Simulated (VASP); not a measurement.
# MgB2 (P6/mmm) in VASP: notebook

Aim: see how the results for MgB2 move with the level of theory and the settings. Levels: r2SCAN, PBE+D3(BJ), PBE. Tasks: relaxation of cell and atoms, single point.

Program: VASP 6.6.1. These are calculated values, not measurements. Logs are shortened: lines on timing, memory, paths and dates and some standing lists are left out, and cuts for length are marked.

## 1. The crystal as given

It takes space group P6/mmm (No. 191, hexagonal). The conventional cell has a = 3.085 Å, b = 3.085 Å, c = 3.523 Å, α = 90.00°, β = 90.00°, γ = 120.00°. Mg (site symmetry 6/mmm) has 12 B at 2.51 Å as nearest neighbours. Around B (site symmetry -6m2) lie 3 B at 1.78 Å.

## 2. Relaxation of cell and atoms, r2SCAN

The input, INCAR:

```
SYSTEM = MgB2
PREC = Accurate
ENCUT = 600
EDIFF = 1E-6
ISMEAR = -1
SIGMA = 0.05
LREAL = .FALSE.
LASPH = .TRUE.
NELM = 100
ALGO = Normal
ISIF = 3
LWAVE = .FALSE.
LCHARG = .FALSE.
METAGGA = R2SCAN
LMIXTAU = .TRUE.
IBRION = 2
NSW = 60
EDIFFG = -0.005
```

The input, KPOINTS:

```
Automatic mesh
0
G
  8 8 8
  0 0 0
```

The input, POSCAR:

```
MgB2
1.0
    3.0850000000      0.0000000000      0.0000000000
   -1.5425000000      2.6716883707      0.0000000000
    0.0000000000      0.0000000000      3.5230000000
Mg B
1 2
Direct
    0.0000000000      0.0000000000      0.0000000000
    0.6666666667      0.3333333333      0.5000000000
    0.3333333333      0.6666666667      0.5000000000
```

Potentials or basis: VASP PAW PBE potentials, release 64 (Mg, B).

Started as:

```console
cat potpaw_PBE.64/Mg/POTCAR potpaw_PBE.64/B/POTCAR > POTCAR
mpirun -np 1 vasp_std > vasp.out
```

OUTCAR:

```text
SYSTEM = MgB2
   PREC = Accurate
   ENCUT = 600
   EDIFF = 1E-6
   ISMEAR = -1
   LREAL = .FALSE.
   LASPH = .TRUE.
   NELM = 100
   ISIF = 3
   METAGGA = R2SCAN
   IBRION = 2
   NSW = 60
   EDIFFG = -0.005

 ion  position               nearest neighbor table
   1  0.000  0.000  0.000-   2 2.51   3 2.51   2 2.51   3 2.51   2 2.51   2 2.51   3 2.51   3 2.51
                             2 2.51   2 2.51   3 2.51   3 2.51
   2  0.667  0.333  0.500-   3 1.78   3 1.78   3 1.78   1 2.51   1 2.51   1 2.51   1 2.51   1 2.51
                             1 2.51
   3  0.333  0.667  0.500-   2 1.78   2 1.78   2 1.78   1 2.51   1 2.51   1 2.51   1 2.51   1 2.51
                             1 2.51

  LATTYP: Found a hexagonal cell.
 ALAT       =     3.0850000000
 C/A-ratio  =     1.1419773096

  Lattice vectors:

 A1 = (   3.0850000000,   0.0000000000,   0.0000000000)
 A2 = (  -1.5425000000,   2.6716883707,   0.0000000000)
 A3 = (   0.0000000000,   0.0000000000,   3.5230000000)

Analysis of symmetry for initial positions (statically):
=====================================================================
 Subroutine PRICEL returns:
 Original cell was already a primitive cell.

 Routine SETGRP: Setting up the symmetry group for a
 hexagonal supercell.

 Subroutine GETGRP returns: Found 24 space group operations
 (whereof 24 operations were pure point group operations)
 out of a pool of 24 trial point group operations.

The static configuration has the point symmetry D_6h.

Analysis of symmetry for dynamics (positions and initial velocities):
=====================================================================
 Subroutine PRICEL returns:
 Original cell was already a primitive cell.

 Routine SETGRP: Setting up the symmetry group for a
 hexagonal supercell.

 Subroutine GETGRP returns: Found 24 space group operations
 (whereof 24 operations were pure point group operations)
 out of a pool of 24 trial point group operations.

The dynamic configuration has the point symmetry D_6h.

 Subroutine INISYM returns: Found 24 space group operations
 (whereof 24 operations are pure point group operations),
 and found     1 'primitive' translations

----------------------------------------------------------------------------------------

                                     Primitive cell

  volume of cell :      29.0371

  direct lattice vectors                    reciprocal lattice vectors
     3.085000000  0.000000000  0.000000000     0.324149109  0.187147575  0.000000000
    -1.542500000  2.671688371  0.000000000     0.000000000  0.374295150  0.000000000
     0.000000000  0.000000000  3.523000000     0.000000000  0.000000000  0.283848992

  length of vectors
     3.085000000  3.085000000  3.523000000     0.374295150  0.374295150  0.283848992

  position of ions in fractional coordinates (direct lattice)
     0.000000000  0.000000000  0.000000000
     0.666666667  0.333333333  0.500000000
     0.333333333  0.666666667  0.500000000

  ion indices of the primitive-cell ions
   primitive index   ion index
                 1           1
                 2           2
                 3           3

----------------------------------------------------------------------------------------

 KPOINTS: Automatic mesh

Automatic generation of k-mesh.
 Grid dimensions read from file:
 generate k-points for:    8    8    8

 Generating k-lattice:

  Cartesian coordinates                     Fractional coordinates (reciprocal lattice)
     0.040518639  0.023393447  0.000000000     0.125000000  0.000000000  0.000000000
     0.000000000  0.046786894  0.000000000     0.000000000  0.125000000  0.000000000
     0.000000000  0.000000000  0.035481124     0.000000000  0.000000000  0.125000000

  Length of vectors
     0.046786894  0.046786894  0.035481124

  Shift w.r.t. Gamma in fractional coordinates (k-lattice)
     0.000000000  0.000000000  0.000000000

 Subroutine IBZKPT returns following result:
 ===========================================

 Found     50 irreducible k-points:

 Following reciprocal coordinates:
            Coordinates               Weight
  0.000000  0.000000  0.000000      1.000000
  0.125000  0.000000  0.000000      6.000000
  0.250000  0.000000  0.000000      6.000000
  0.375000  0.000000  0.000000      6.000000
  0.500000  0.000000  0.000000      3.000000
  0.125000  0.125000  0.000000      6.000000
[... 16 lines left out ...]
  0.250000  0.000000  0.250000     12.000000
  0.375000  0.000000  0.250000     12.000000
 [... further k-points ...]
   k-points           NKPTS =     50   k-points in BZ     NKDIM =     50   number of bands    NBANDS=      8
   number of dos      NEDOS =    301   number of ions     NIONS =      3
   total plane-waves  NPLWV =  21952
   dimension x,y,z NGX =    28 NGY =   28 NGZ =   28
   dimension x,y,z NGXF=    56 NGYF=   56 NGZF=   56
   ions per type =               1   2
   NGX,Y,Z   is equivalent  to a cutoff of  15.09, 15.09, 13.21 a.u.
   NGXF,Y,Z  is equivalent  to a cutoff of  30.18, 30.18, 26.43 a.u.
 SYSTEM =  MgB2
   PREC   = accura    normal or accurate (medium, high low for compatibility)
   ISTART =      0    job   : 0-new  1-cont  2-samecut
   ICHARG =      2    charge: 1-file 2-atom 10-const
   ISPIN  =      1    spin polarized calculation?
   LNONCOLLINEAR =      F non collinear calculations
   LSORBIT =      F    spin-orbit coupling
   LASPH  =      T    aspherical Exc in radial PAW
   ENCUT  =  600.0 eV  44.10 Ry    6.64 a.u.   6.16  6.16  7.04*2*pi/ulx,y,z
   NELM   =    100;   NELMIN=  2; NELMDL= -5     # of ELM steps
   EDIFF  = 0.1E-05   stopping-criterion for ELM
   LREAL  =      F    real-space projection
   EDIFFG = -.5E-02   stopping-criterion for IOM
   NSW    =     60    number of steps for IOM
   IBRION =      2    ionic relax: 0-MD 1-quasi-New 2-CG
   NFREE  =      1    steps in history (QN), initial steepest desc. (CG)
   ISIF   =      3    stress and relaxation
   ISYM   =      2    0-nonsym 1-usesym 2-fastsym
   POTIM  = 0.5000    time-step for ionic-motion
   TEBEG  =    0.0;   TEEND  =   0.0 temperature during run
   PSTRESS=    0.0 pullay stress
   NELECT =       8.0000    total number of electrons
   NUPDOWN=      -1.0000    fix difference up-down
   EMIN   =  10.00;   EMAX   =-10.00  energy-range for DOS
   EFERMI =   0.00;   METHOD = LEGACY
   ISMEAR =    -1;   SIGMA  =   0.05  broadening in eV -4-tet -1-fermi 0-gaus
   EFERMI_NEDOS =   21; number of points for ismear=-14 and -15
   IALGO  =     38    algorithm
   IMIX   =      4    mixing-type and parameters
     AMIX     =   0.40;   BMIX     =  1.00
     AMIX_MAG =   1.60;   BMIX_MAG =  1.00
  volume/ion in A,a.u.               =       9.68        65.32
  Fermi-wavevector in a.u.,A,eV,Ry     =   1.065255  2.013040 15.439462  1.134768
  Thomas-Fermi vector in A             =   2.200801
   LORBIT       =      0    0 simple, 1 ext, 2 COOP (PROOUT), +10 PAW based schemes
   METAGGA = R2SCAN    functional components
   LHFCALC =     F    Hartree Fock is set to
   AEXX    =    0.0000 exact exchange contribution
   IVDW    =     0    specifies the selected vdW correction
   LEPSILON=     F    determine dielectric tensor
   LRPA    =     F    only Hartree local field effects (RPA)
 conjugate gradient relaxation of ions
 non-spin polarized calculation
  energy-cutoff  :      600.00
  volume of cell :       29.04
 maximum number of plane-waves:       986
 NGX is ok and might be reduce to    28
   NGX = 13   NGY = 13   NGZ = 15

--------------------------------------- Ionic step        1  -------------------------------------------

 number of electron       8.0000000 magnetization

 Free energy of the ion-electron system (eV)
  ---------------------------------------------------
  ext. energy  EPLUGINS =         0.00000000
  ---------------------------------------------------
  free energy    TOTEN  =       -19.40376365 eV

  energy without entropy =      -19.39766891  energy(sigma->0) =      -19.40071628

------------------------ aborting loop because EDIFF is reached ----------------------------------------

  FORCE on cell =-STRESS in cart. coord.  units (eV):
  Direction    XX          YY          ZZ          XY          YZ          ZX
  --------------------------------------------------------------------------------------
  -------------------------------------------------------------------------------------
  Total       -0.3649869     -0.3649869     -0.6319764      0.0000000      0.0000000     -0.0000000
  in kB      -20.1388294    -20.1388294    -34.8704710      0.0000000      0.0000000     -0.0000000
  external PRESSURE =     -25.0493766 kB  Pullay stress =       0.0000000 kB
[... 133 lines left out ...]
  energy  without entropy=      -19.4041350186  energy(sigma->0) =      -19.40655332

--------------------------------------- Ionic step        5  -------------------------------------------

 number of electron       8.0000000 magnetization

 Free energy of the ion-electron system (eV)
  ---------------------------------------------------
  ext. energy  EPLUGINS =         0.00000000
  ---------------------------------------------------
  free energy    TOTEN  =       -19.40897804 eV

  energy without entropy =      -19.40421948  energy(sigma->0) =      -19.40659876

 E-fermi :   5.4191     XC(G=0): -11.6155

 val. band max:        5.3171684392   @ k =   0.2500   0.2500   0.5000
 cond. band min:       5.4573051385   @ k =   0.1250   0.0000   0.3750
 fundamental gap:      0.1401366993
 Fermi energy:         5.4191468305

 k-point     1 :       0.0000    0.0000    0.0000
  band No.  band energies     occupation
      1      -7.9242      2.00000
      2       2.3502      2.00000
      3       5.7513      0.00260
      4       5.7513      0.00260
      5       7.5758      0.00000
      6      12.0050      0.00000
      7      12.0050      0.00000
      8      13.9304      0.00000
[... 243 lines left out ...]
 k-point    24 :       0.3750    0.0000    0.2500
  band No.  band energies     occupation
      1      -4.9179      2.00000
      2      -0.6076      2.00000
      3       2.2006      2.00000
      4       3.4523      2.00000
      5       7.4899      0.00000
      6      10.8671      0.00000
      7      14.1741      0.00000
      8      16.7172      0.00000

 [... further k-points ...]

------------------------ aborting loop because EDIFF is reached ----------------------------------------

  FORCE on cell =-STRESS in cart. coord.  units (eV):
  Direction    XX          YY          ZZ          XY          YZ          ZX
  --------------------------------------------------------------------------------------
  -------------------------------------------------------------------------------------
  Total        0.0058059      0.0058059      0.0056860      0.0000000     -0.0000000      0.0000000
  in kB        0.3265079      0.3265079      0.3197604      0.0000000     -0.0000000      0.0000000
  external PRESSURE =       0.3242587 kB  Pullay stress =       0.0000000 kB
[... 18 lines left out ...]
  FREE ENERGIE OF THE ION-ELECTRON SYSTEM (eV)
  ---------------------------------------------------
  free  energy   TOTEN  =       -19.4089780355 eV

  energy  without entropy=      -19.4042194788  energy(sigma->0) =      -19.40659876

 reached required accuracy - stopping structural energy minimisation
```

It took 2 min on 1 thread of Intel Xeon Platinum 8488C (Sapphire Rapids), shared host; peak memory 0.18 GiB.

What came out:

```
Free energy                            : -19.4090 eV
Relaxed volume                         : 9.50 Å³/atom
Relaxed cell                           : a = 3.075 Å, b = 3.075 Å, c = 3.479 Å, α = 90.00°, β = 90.00°, γ = 120.00°
Space group after relaxing (to 0.05 Å) : P6/mmm (No. 191)
Energy gained by relaxing              : 1.7 meV/atom
Ionic steps                            : 5
Pressure after relaxing                : 0.0 GPa
Band gap on the k mesh                 : none (metal or under the smearing width)
```

Step by step:
| step | energy change (eV) | largest force (eV/Å) | pressure (GPa) | volume (Å³) |
| --- | --- | --- | --- | --- |
| 1 | 0.0000 | 0.0000 | -2.50 | 29.04 |
| 2 | -0.0045 | 0.0000 | 0.74 | 28.41 |
| 3 | -0.0046 | 0.0000 | 0.24 | 28.50 |
| 4 | -0.0052 | 0.0000 | 0.05 | 28.49 |
| 5 | -0.0052 | 0.0000 | 0.03 | 28.49 |

Final structure:
```
Mg B
1.0
     3.07523    0.00000    0.00000
    -1.53762    2.66323    0.00000
     0.00000    0.00000    3.47859
Mg B
1 2
Direct
  0.00000 0.00000 0.00000
  0.66667 0.33333 0.50000
  0.33333 0.66667 0.50000
```

Caveat: the PAW data sets were made with another functional, which shifts forces and pressure a little.

[end of part 1 of 2]
